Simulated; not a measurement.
Does this entry for Li6TeO6 lie near equilibrium?

The cell is a COD entry, taken as it stands.

Space group R-3:H (No. 148); a = 7.9220, c = 6.9560 Å, γ = 120.00°.

```
site  Wyckoff  site symmetry       x       y       z
  Li      18f              1  0.5233  0.9167  0.5967
  Te       3a            -3.  0.0000  0.0000  0.0000
   O      18f              1  0.8367  0.5533  0.5233
```

One atom of each set is listed; the run and its k-mesh use a cell of 13 atoms with edges of 5.13, 5.13, 5.13 Å.

Level of theory: DFT, PBE, plane waves and PAW, scalar-relativistic, 420 eV cutoff, Γ-centred 5×5×5 k-points, Fermi–Dirac smearing 0.02 eV.

Problem. Do the atoms and the cell lie near the calculated equilibrium?

Solution. No. The largest force is 9.8 eV/Å, on atom 1 (Li: 4 O at 1.82–1.91 Å, 1 Te at 1.86 Å; also 3 Li at 2.04 Å), and the pressure is 39.9 GPa, with principal stresses up to 63 GPa in size. Such values can come from a cell under pressure, imprecise or misplaced coordinates, missing atoms or a wrong setting of the space group; the run alone doesn't tell which, and gradients calculated on this entry can't be taken for those of the compound at ambient conditions.

Run time: the run behind this (13 atoms in its input) took 13 s on one thread of Arm Neoverse V2. Command: `dft run input.yaml --threads 1 --pin off --max-ram 2560MiB --backend cpu --events-out ev --progress --plain --runs-dir out`. The host was shared, and the program was a development build.
